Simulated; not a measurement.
## Where the states of KHg2 lie

```cif
data_structure
_symmetry_space_group_name_H-M 'P 1'
_symmetry_Int_Tables_number 1
_cell_length_a 6.5029
_cell_length_b 6.5029
_cell_length_c 6.5029
_cell_angle_alpha 133.250
_cell_angle_beta 102.958
_cell_angle_gamma 95.197
_cell_volume 183.28
loop_
_atom_site_label
_atom_site_type_symbol
_atom_site_fract_x
_atom_site_fract_y
_atom_site_fract_z
_atom_site_occupancy
K1 K 0.29700 0.54700 0.75000 1
K2 K 0.70300 0.45300 0.25000 1
Hg1 Hg 0.10300 0.16300 0.94000 1
Hg2 Hg 0.72300 0.16300 0.56000 1
Hg3 Hg 0.27700 0.83700 0.44000 1
Hg4 Hg 0.89700 0.83700 0.06000 1
```

The runs use the primitive cell with vectors (-2.580, 4.050, 4.385), (2.580, -4.050, 4.385), (2.580, 4.050, -4.385) Å, to which the k mesh refers.

The cell is COD entry 2310180, as deposited and not checked against the literature; nothing was relaxed.

Spin–orbit coupling is left out, though it moves levels of the heavy atoms by tenths of an eV or more.

The calculation used DFT, PBE, all-electron LAPW, scalar-relativistic.

Sampling and basis: a Γ-centred 5×7×7 k mesh, Fermi–Dirac smearing of 0.05 eV, basis error target 1 meV/atom, no spin polarisation; this mesh doesn't keep the crystal's whole symmetry, which leaves small spurious terms.

States per eV and cell, averaged over 0.6 eV, from -5.8 to 3.6 eV, with energies (bin centres) from the Fermi level; empty bins are left out. 

| E (eV) | total |
| --- | --- |
| -5.6 | 1.39 |
| -5.0 | 1.83 |
| -4.4 | 1.80 |
| -3.8 | 1.73 |
| -3.2 | 1.21 |
| -2.6 | 1.36 |
| -2.0 | 0.78 |
| -1.4 | 1.09 |
| -0.8 | 1.52 |
| -0.2 | 2.81 |
| 0.4 | 3.03 |
| 1.0 | 2.72 |
| 1.6 | 2.47 |
| 2.2 | 2.12 |
| 2.8 | 3.23 |
| 3.4 | 3.69 |

The run behind this (6 atoms in its input) took 4.7 min (wall time) on 2 threads (processor not recorded). The program was a development build.
